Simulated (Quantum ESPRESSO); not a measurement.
## Sn2Pt: zone-centre phonons under several settings

```
Pt Sn
1.0
     0.00000    3.21250    3.21250
     3.21250    0.00000    3.21250
     3.21250    3.21250    0.00000
Pt Sn
1 2
Direct
  0.00000 0.00000 0.00000
  0.75000 0.75000 0.75000
  0.25000 0.25000 0.25000
```

All runs used Quantum ESPRESSO 7.5; k mesh 7 × 7 × 7; relaxed cell; no spin polarisation.

| level | potentials | cutoff (eV) | occupations | volume (Å³/atom) | lowest optical mode without the field (cm⁻¹) | highest optical mode without the field (cm⁻¹) |
| --- | --- | --- | --- | --- | --- | --- |
| PBE | SPMS 1.0 PBE | 952 | cold, width 0.136 eV | 23.48 | 123 | 126 |
| LDA | JTH 2.0 LDA | 707 | cold, width 0.2 eV | ? | ? | ? |

Question: What stands in the row left open?

Answer: Volume 21.85 Å³/atom; lowest optical mode without the field 135 cm⁻¹; highest optical mode without the field 143 cm⁻¹.

The runs don't all hold the same shells in valence.

Wall time of the runs: LDA phonon run, 17 min; PBE phonon run, 25 min. They ran on one thread of Intel Xeon Platinum 8488C (Sapphire Rapids). The times give a sense of scale, and aren't a controlled comparison. The hosts were shared with other jobs, which can slow a run.
